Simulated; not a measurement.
# Two-dimensional strain map in Li₂Se

Level of theory: DFT r2SCAN, scalar-relativistic, plane waves, PAW. Cutoff 500 eV, Γ-centred 8×8×8 k-points, Gaussian smearing of 0.05 eV. No spin polarisation. Energies are free energies at this smearing, counted from the undisturbed cell; pressure is positive in compression.

Reference structure (as given, not relaxed at this level; it stands at -0.3 GPa):

```
CELL_PARAMETERS angstrom
0.00000 3.00250 3.00250
3.00250 0.00000 3.00250
3.00250 3.00250 0.00000
ATOMIC_POSITIONS crystal
Li 0.25000 0.25000 0.25000
Li 0.75000 0.75000 0.75000
Se 0.00000 0.00000 0.00000
```

The cell is strained by p along both x and y and by q along z, fractional coordinates fixed. Points are written (p, q).

Energy above the undisturbed cell in meV/atom (a dash: not computed):

```csv
p \ q,-0.050,-0.025,0.000,0.025,0.050
-0.050,44.5,30.6,?,20.8,24.1
0.000,8.2,–,0.0,–,11.2
0.050,25.1,–,25.8,–,?
```

Q: Fill in the withheld energies.

A: (-0.050, 0.000): 22.8; (0.050, 0.050): 43.3.

Cost: 11 runs of about 2 core-minutes in all, on Arm Neoverse N1 (shared hosts).